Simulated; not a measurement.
# What DFT gives for Cs₂GeF₆

```yaml
crystal:
  lattice:
    - [0.00000, 4.55263, 4.55263]
    - [4.55263, 0.00000, 4.55263]
    - [4.55263, 4.55263, 0.00000]
  atoms:
    - { symbol: Ge, position: [0.00000, 0.00000, 0.00000] }
    - { symbol: Cs, position: [0.25000, 0.25000, 0.25000] }
    - { symbol: Cs, position: [0.75000, 0.75000, 0.75000] }
    - { symbol: F, position: [0.80000, 0.20000, 0.20000] }
    - { symbol: F, position: [0.20000, 0.80000, 0.20000] }
    - { symbol: F, position: [0.20000, 0.80000, 0.80000] }
    - { symbol: F, position: [0.80000, 0.20000, 0.80000] }
    - { symbol: F, position: [0.20000, 0.20000, 0.80000] }
    - { symbol: F, position: [0.80000, 0.80000, 0.20000] }
```

Method: PBE, no spin polarisation; PAW, plane waves to 420 eV, 5×5×5 Γ-centred mesh, fermi-dirac occupations (width 0.1 eV), atoms fixed.

(1) Is it stable against the elements?

(2) Metal or insulator? Give the gap.

(3) What does the stress say?

(4) How is the charge shared?

Origin: a database entry at a rescaled volume. Caveats: the exchange-correlation potential is rough where the density is thin.

Results:

(1) -2.77 eV an atom against the elements' usual phases (free molecules for gases, crystals otherwise, with no correction for O₂ or N₂), so it is bound against them; other compounds may still compete. Relaxing would lower it.

(2) The gap is 6.27 eV, direct at the points sampled.

(3) The pressure is 1.5 GPa (compression positive), so with the atoms held at these fractions the cell would first expand.

(4) Bader charges in e: Cs +0.93, Ge +2.65, F -0.75. In the mean Ge gives up most and F takes most.

Cost: the run behind this (9 atoms in its input) took 53 s of wall time on one thread (processor not recorded). The program was a development build.
